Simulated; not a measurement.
**Debugging a calculation of AlNi2**

Someone meant to compute AlNi2 with PBE, plane waves and PAW and wrote this input.

```yaml
crystal:
  lattice:
    - [2.1029509983, 0.0, 0.0]
    - [-1.0514754992, 1.8212089875, 0.0]
    - [0.0, 0.0, 2.5952209696]
  atoms:
    - { symbol: Al, position: [0.3333333333, 0.6666666667, 0.18987406] }
    - { symbol: Al, position: [0.6666666667, 0.3333333333, 0.81012594] }
    - { symbol: Ni, position: [0.3333333333, 0.6666666667, 0.68511004] }
    - { symbol: Ni, position: [0.6666666667, 0.3333333333, 0.31488996] }
    - { symbol: Ni, position: [0.0, 0.0, 0.5] }
    - { symbol: Ni, position: [0.0, 0.0, 0.0] }
basis:
  ecutwfc: 420
kpoints:
  mp_grid: { grid: [12, 12, 8] }
hamiltonian:
  xc: pbe
scf:
  occupations: { method: gaussian, width: 0.1 }
  max_iter: 85
output:
  forces: true
  stress: true
  eigenvalues: true
```

Command:

```bash
dft run input.yaml --threads 1 --pin off --max-ram 2560MiB --backend cpu --events-out ev --progress --plain --runs-dir out
```

Output, shortened (HF is the Harris–Foulkes energy, dr2 the density residual in eV):

```text
Pseudopotential: Al, paw, valence charge 3, recommended cutoff 420 eV (normal)
Pseudopotential: Ni, paw, valence charge 18, recommended cutoff 420 eV (normal)
Crystal: 6 atoms, lattice volume = 9.939 Å³
Basis set: ecut = 420 eV, 213 PW (Γ), exchange–correlation on 30×30×36 points (8 copies of the dense FFT grid, shifted against one another)
Bands: 47, of which v1, the nominal top of the filled ones, is band 39 counted from 1 (38 counted from 0)
Symmetry: 12 space group operations
Space group: P-3m1 (ITA 164), of the structure as read, at distance tolerance 2.2e-5 Å
k-points: 131 of 1152
Initial density: superposition of atomic densities, corrected by the library's trained network
SCF iter   1: HF=-24163.147240 eV  Δρ=4.72e0  dr2=1.41e3
SCF iter   2: HF=-23899.083327 eV  Δρ=1.61e0  dr2=1.63e2
SCF iter   3: HF=-23818.143765 eV  Δρ=4.54e-1  dr2=4.30e0
SCF iter   4: HF=-23817.846499 eV  Δρ=1.50e-1  dr2=9.19e-1
automatic band count: iteration 4 solves 46 bands in place of 47: the levels show a gap, and the empty bands left out lie too high to hold charge; the band table lists the bands solved (type scf.n_extra_bands for more)
   ...
automatic band count: iteration 5 solves 47 bands in place of 46: the levels no longer show a gap clear of their residuals, so the SCF keeps every band
SCF iter   9: HF=-23817.085290 eV  Δρ=3.33e-4  dr2=5.22e-6
SCF iter  10: HF=-23817.085289 eV  Δρ=1.03e-4  dr2=4.04e-7
SCF iter  11: F=-23817.085289 eV  HF=-23817.085289 eV  Δρ=3.60e-5  dr2=4.87e-8
Error: refused after 11 iterations: one_centre_occupation = 5.63e0 (threshold 2.00e0); read on the Al atom at site 1 (counted from 0), in its partial waves of l = 2. The loop had accepted its state. The figure is how many electrons the atom's PAW partial-wave expansion lays in one spin orbital inside its sphere …
```

Problem. Name the fault and the cure.

Solution. The fault is lattice vectors converted from bohr twice. Every length is 0.529 of its true value, so the cell is crushed to 15 % of its volume. The cure is the vectors in angstrom.

The change to the input (which also takes the iteration limit of the reference run):

```diff
 crystal:
   lattice:
-    - [2.1029509983, 0.0, 0.0]
-    - [-1.0514754992, 1.8212089875, 0.0]
-    - [0.0, 0.0, 2.5952209696]
+    - [3.9740030242, 0.0, 0.0]
+    - [-1.9870015121, 3.4415875737, 0.0]
+    - [0.0, 0.0, 4.90425882]
 scf:
-  max_iter: 85
```

Result of the mended run: a pressure of 7.18 GPa, a largest force of 0.059 eV/Å, no gap.

The mended run took 31 s on 1 thread of Intel(R) Xeon(R) Processor @ 2.70GHz (shared host), peak memory 0.56 GiB.